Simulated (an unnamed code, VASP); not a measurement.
## One calculation of GaN, two programs

The input INCAR:

```
SYSTEM = GaN
PREC = Accurate ; ENCUT = 520
EDIFF = 1E-6 ; ISMEAR = 0
SIGMA = 0.1 ; LREAL = .False.
LASPH = .True. ; NELM = 100
ALGO = Fast ; ISIF = 2
LWAVE = .False. ; LCHARG = .False.
GGA = PE ; NBANDS = 16
```

File KPOINTS:

```
Automatic mesh
0
Gamma
  8 8 8
  0 0 0
```

File POSCAR:

```
GaN
1.0
    2.7887866561      0.0000000000      0.0000000000
   -1.3862653960      2.4198345532      0.0000000000
   -0.7012606300     -1.2099172765      3.3608778625
Ga N
1 1
Direct
    0.9796430000      0.9834990000      0.0018060000
    0.6685060000      0.3323850000      0.9849990000
```

Input for the unnamed code:

```yaml
crystal:
  lattice:
    - [2.7887866561, 0.0, 0.0]
    - [-1.386265396, 2.4198345532, 0.0]
    - [-0.70126063, -1.2099172765, 3.3608778625]
  atoms:
    - { symbol: Ga, position: [0.979643, 0.983499, 0.001806] }
    - { symbol: "N", position: [0.668506, 0.332385, 0.984999] }
basis:
  ecutwfc: 420
kpoints:
  mp_grid: { grid: [8, 8, 8] }
hamiltonian:
  xc: pbe
scf:
  occupations: { method: gaussian, width: 0.1 }
output:
  forces: true
  stress: true
  eigenvalues: true
```

Alike in both runs: task single point; functional PBE; k mesh 8 × 8 × 8; occupations gaussian, width 0.1 eV; no spin polarisation.

|  | VASP | unnamed code |
| --- | --- | --- |
| version | VASP 6.6.1 | unnamed code |
| potentials or method | VASP PAW PBE potentials, release 64 (Ga_d, N) | scalar-relativistic, plane waves, PAW |
| plane-wave cutoff (eV) | 520 | 420 |
| valence electrons in the cell | 18 | 18 |

|  | VASP | unnamed code | unnamed code less VASP |
| --- | --- | --- | --- |
| gap on the k mesh at the Fermi level (eV) | 1.79 | 1.80 | +0.007 |
| least direct gap on the mesh (eV) | 1.79 | 1.80 | +0.007 |
| pressure (GPa) | 116.2 | 118.2 | +2.02 |
| largest component of the traceless stress (GPa) | 112.64 | 114.58 | +1.942 |
| rms of the force components (eV/Å) | 2.844 | 2.896 | +0.0519 |

Atom by atom the forces differ by 0.052 eV/Å (rms over components).

Caveats: the cell as given lies far from equilibrium; so large a pressure means that the cell lies far from this level's equilibrium, or that cutoff or potentials fall short (VASP); forces of over 1 eV/Å show positions far from the minimum, so gaps and moduli don't describe the material at rest. A k mesh can miss the band edges.
